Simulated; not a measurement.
The system is YVO4.

```
CELL_PARAMETERS angstrom
-3.55000 3.55000 3.13500
3.55000 -3.55000 3.13500
3.55000 3.55000 -3.13500
ATOMIC_POSITIONS crystal
Y 0.75000 0.25000 0.50000
Y 0.00000 0.00000 0.00000
V 0.25000 0.75000 0.50000
V 0.50000 0.50000 0.00000
O 0.65000 0.84000 0.19000
O 0.59000 0.90000 0.69000
O 0.65000 0.46000 0.81000
O 0.21000 0.90000 0.31000
O 0.10000 0.79000 0.69000
O 0.16000 0.35000 0.81000
O 0.10000 0.41000 0.31000
O 0.54000 0.35000 0.19000
```

```yaml
Program: an electronic-structure code
Task: relaxation of cell and atoms
Functional: PBE
Potentials_or_basis: built-in PAW
Cutoff: "420 eV (not typed: the program's choice for these potentials)"
k_mesh: 6 × 6 × 6
Occupations: fermi-dirac, width 0.05 eV
Spin: collinear spin, ferromagnetic start
Starting_moments: "[0.0, 0.0, 2.0, 2.0, 0.0, 0.0, 0.0, 0.0, 0.0, 0.0, 0.0, 0.0] μB"
```

At the start: volume 13.17 Å³/atom.

Q: How do energy, volume and symmetry change on relaxing?

A: It ends after 9 steps and the volume is 13.60 Å³/atom (+3.2 %); space group I4_1/amd (No. 141, to 0.05 Å); moment 0.00 μB per cell.

The path:
```
step  energy change (eV)  largest force (eV/Å)  volume (Å³)
   1              0.0000                3.5894       158.04
   2             -1.0943                1.0737       157.40
   3             -1.4208                0.2074       163.89
   4             -1.4454                0.1186       162.59
   5             -1.4478                0.0404       162.68
   6             -1.4474                0.0047       162.88
   7             -1.4686                0.0049       162.88
   8             -1.4678                0.0052       163.15
   9             -1.4687                0.0053       163.15
```

Final structure:
```cif
data_structure
_symmetry_space_group_name_H-M 'P 1'
_symmetry_Int_Tables_number 1
_cell_length_a 5.9840
_cell_length_b 5.9840
_cell_length_c 5.9840
_cell_angle_alpha 106.155
_cell_angle_beta 106.155
_cell_angle_gamma 116.330
_cell_volume 163.15
loop_
_atom_site_label
_atom_site_type_symbol
_atom_site_fract_x
_atom_site_fract_y
_atom_site_fract_z
_atom_site_occupancy
Y1 Y 0.75000 0.25000 0.50000 1
Y2 Y 0.00000 0.00000 0.00000 1
V1 V 0.25000 0.75000 0.50000 1
V2 V 0.50000 0.50000 0.00000 1
O1 O 0.67384 0.85783 0.18399 1
O2 O 0.60783 0.92384 0.68399 1
O3 O 0.67384 0.48984 0.81601 1
O4 O 0.23984 0.92384 0.31601 1
O5 O 0.07616 0.76016 0.68399 1
O6 O 0.14217 0.32616 0.81601 1
O7 O 0.07616 0.39217 0.31601 1
O8 O 0.51016 0.32616 0.18399 1
```

Caveat: the plane-wave basis is chosen anew once the cell has moved, so the energies of steps on either side of that aren't comparable; the pressure holds a Pulay correction of +0.6 GPa for the finite cutoff; the starting moments weren't kept.

The PBE cell relaxation behind this (12 atoms in its input) needed 37 s of wall time on 4 threads of AMD EPYC 9R45 (Zen 5), with a peak memory of 0.94 GiB. Command: `dft run input.yaml --threads 4 --pin off --max-ram 11264MiB --backend cpu --events-out ev --progress --plain --runs-dir out`. The host was shared, and the program was a development build.
